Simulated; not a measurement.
A plane-wave DFT run (scalar-relativistic PAW potentials unless the input names others): input and command.

```yaml
crystal:
  lattice:
    - [-1.4245946411, 1.9762809628, 4.2328764355]
    - [1.4245946411, -1.9762809628, 4.2328764355]
    - [1.4245946411, 1.9762809628, -4.2328764355]
  atoms:
    - { symbol: Nb, position: [0.0, 0.0, 0.0] }
    - { symbol: Pd, position: [0.6659161696, 0.6659161696, 0.0] }
    - { symbol: Pd, position: [0.3340838304, 0.3340838304, 0.0] }
basis:
  ecutwfc: 420
kpoints:
  mp_grid: { grid: [18, 18, 18] }
hamiltonian:
  xc: pbe
scf:
  max_iter: 80
output:
  forces: true
  eigenvalues: true
  stress: true
```

```bash
dft run input.yaml --threads 1 --pin off --max-ram 1331MiB --backend cpu --events-out ev --progress --plain --runs-dir out
```

Will this input run?

The program refuses it, because of no occupation method (scf.occupations: {"method": "gaussian", "width": 0.1} → not typed). With the sound run's settings it is accepted.

Abridged log:
```
Error: YAML parse error: `scf.occupations.method` is required: fixed only where the cell keeps a band gap throughout the run, explicit beside scf.occupations.values (under evaluate: without them), else a smearing such as fermi_dirac (scf.occupations.width is optional; its entry in the input reference gives the default)
```